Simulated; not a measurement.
# Structures of NbIr₃: which is lowest?

Plane-wave DFT with scalar-relativistic PAW potentials, cutoff 420 eV, Γ-centred meshes chosen by cell and gap, Gaussian smearing with energies taken to zero width. Every cell was relaxed (cell and atoms) in a run of its own, within the symmetry of its start. Functional: PBE.

Relaxed structures (starts from databases or built by putting these elements on another compound's sites):
A. Pm-3n, 8 atoms in the computed cell, a = 5.020 Å; sites (symmetry × multiplicity) Nb m-3. × 2, Ir -4m.2 × 6; start: built
B. Pm-3m, 4 atoms in the computed cell, a = 3.921 Å; sites (symmetry × multiplicity) Nb m-3m × 1, Ir 4/mm.m × 3; start: database

Rank them by energy. Could pressure change the order?

| structure | group | E − E(lowest) (meV/atom) | V (Å³/atom) | gap on mesh (eV) |
| --- | --- | --- | --- | --- |
| B | Pm-3m | 0.0 | 15.08 | 0.00 |
| A | Pm-3n | 581 | 15.81 | 0.00 |

B is lowest, 581 meV/atom under A. The lowest is also the densest of these, so pressure wouldn't bring one of the others in at first order. Other structures may lie lower than all of these, and vibrations aren't counted.

Spin-orbit coupling is left out, which matters for the bands of heavy elements.

Cost: of two timed runs behind this (PBE cell relaxation; inputs of 4 to 8 atoms), the shorter took 21 s of wall time and the longer 74 s, on one thread of Arm Neoverse V2. Launch command: `dft run input.yaml --threads 1 --pin off --max-ram 2560MiB --backend cpu --events-out ev --progress --plain --runs-dir out`. The hosts were shared, and the program was a development build.
